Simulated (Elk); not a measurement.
# V: computed DOS

```cif
data_structure
_symmetry_space_group_name_H-M 'Fm-3m'
_symmetry_Int_Tables_number 225
_cell_length_a 3.7928
_cell_length_b 3.7928
_cell_length_c 3.7928
_cell_angle_alpha 90.000
_cell_angle_beta 90.000
_cell_angle_gamma 90.000
_cell_volume 54.56
loop_
_atom_site_label
_atom_site_type_symbol
_atom_site_symmetry_multiplicity
_atom_site_Wyckoff_symbol
_atom_site_fract_x
_atom_site_fract_y
_atom_site_fract_z
_atom_site_occupancy
V1 V 4 a 0.00000 0.00000 0.00000 1
```

The runs use the primitive cell with vectors (0.000, 1.896, 1.896), (1.896, 0.000, 1.896), (1.896, 1.896, 0.000) Å, to which the k mesh refers.

Symmetry: Fm-3m, No. 225, cubic system. The conventional cell has a = 3.793 Å, b = 3.793 Å, c = 3.793 Å, α = 90.00°, β = 90.00°, γ = 90.00°. V (site symmetry m-3m) is surrounded by 12 V at 2.68 Å.

The cell is the one relaxed in the Materials Project (mp-8632), not relaxed further here; entries there can be hypothetical.

Spin polarisation is left out, and whether a magnetic state lies lower isn't shown here.

Method: Elk 11.2.3 with local patches, DFT, PBE, all-electron APW+lo, Dirac cores, scalar-relativistic bands.

The runs use a Γ-centred 15×15×15 k mesh, Fermi–Dirac smearing of 0.0816 eV, R·Kmax = 8 on the mean sphere radius, lmax = 10, no spin polarisation; no run of a second program bears this one out, and levels, gaps and moments can depend on Elk's basis and start.

Which of the resolved shells contributes most within 0.3 eV of the Fermi level?

V d, with 75 % of all states there; V p follows with 6 %.

Where is the centre of the filled V d states between -15 eV and the top of the filled states?

-1.52 eV from the Fermi level.

Tabulate the density of states.

States per eV and cell, averaged over 0.4 eV, from -7.1 to 6.6 eV, with energies (bin centres) from the Fermi level; empty bins are left out. The partial columns, the largest 4 alone, are parts inside the muffin-tin spheres by angular momentum, or the part between the spheres (interstitial), summed over atoms of an element.
| E (eV) | total | V d | interstitial | V p | V s |
| --- | --- | --- | --- | --- | --- |
| -7.0 | 0.00 | 0.00 | 0.00 | 0.00 | 0.00 |
| -6.6 | 0.03 | 0.00 | 0.02 | 0.00 | 0.01 |
| -6.2 | 0.06 | 0.00 | 0.03 | 0.00 | 0.03 |
| -5.8 | 0.08 | 0.00 | 0.04 | 0.00 | 0.03 |
| -5.4 | 0.11 | 0.00 | 0.06 | 0.01 | 0.04 |
| -5.0 | 0.13 | 0.00 | 0.07 | 0.01 | 0.05 |
| -4.7 | 0.16 | 0.01 | 0.08 | 0.01 | 0.06 |
| -4.3 | 0.21 | 0.02 | 0.10 | 0.02 | 0.06 |
| -3.9 | 0.29 | 0.05 | 0.13 | 0.03 | 0.08 |
| -3.5 | 0.61 | 0.22 | 0.24 | 0.04 | 0.11 |
| -3.1 | 0.98 | 0.45 | 0.35 | 0.06 | 0.13 |
| -2.7 | 1.12 | 0.60 | 0.36 | 0.06 | 0.10 |
| -2.3 | 1.38 | 0.86 | 0.39 | 0.07 | 0.06 |
| -2.0 | 1.25 | 0.84 | 0.31 | 0.07 | 0.02 |
| -1.6 | 1.27 | 0.88 | 0.30 | 0.08 | 0.01 |
| -1.2 | 1.17 | 0.81 | 0.27 | 0.08 | 0.00 |
| -0.8 | 1.43 | 0.99 | 0.32 | 0.10 | 0.01 |
| -0.4 | 1.70 | 1.20 | 0.35 | 0.12 | 0.02 |
| 0.0 | 1.74 | 1.28 | 0.32 | 0.11 | 0.02 |
| 0.4 | 1.81 | 1.43 | 0.27 | 0.08 | 0.01 |
| 0.7 | 1.50 | 1.25 | 0.19 | 0.05 | 0.01 |
| 1.1 | 1.25 | 1.07 | 0.13 | 0.03 | 0.00 |
| 1.5 | 1.57 | 1.38 | 0.14 | 0.03 | 0.01 |
| 1.9 | 1.48 | 1.33 | 0.11 | 0.03 | 0.01 |
| 2.3 | 1.39 | 1.28 | 0.08 | 0.02 | 0.00 |
| 2.7 | 1.71 | 1.61 | 0.07 | 0.02 | 0.00 |
| 3.1 | 2.19 | 2.08 | 0.08 | 0.02 | 0.01 |
| 3.4 | 1.06 | 0.98 | 0.05 | 0.02 | 0.01 |
| 3.8 | 0.41 | 0.33 | 0.05 | 0.03 | 0.01 |
| 4.2 | 0.39 | 0.29 | 0.05 | 0.04 | 0.01 |
| 4.6 | 0.37 | 0.25 | 0.06 | 0.04 | 0.01 |
| 5.0 | 0.35 | 0.22 | 0.07 | 0.05 | 0.01 |
| 5.4 | 0.33 | 0.20 | 0.07 | 0.05 | 0.01 |
| 5.8 | 0.31 | 0.17 | 0.07 | 0.05 | 0.01 |
| 6.1 | 0.28 | 0.15 | 0.07 | 0.05 | 0.01 |
| 6.5 | 0.25 | 0.13 | 0.07 | 0.05 | 0.01 |

Timing: the Elk run behind this needed 26 s of wall time on one thread (processor not recorded).
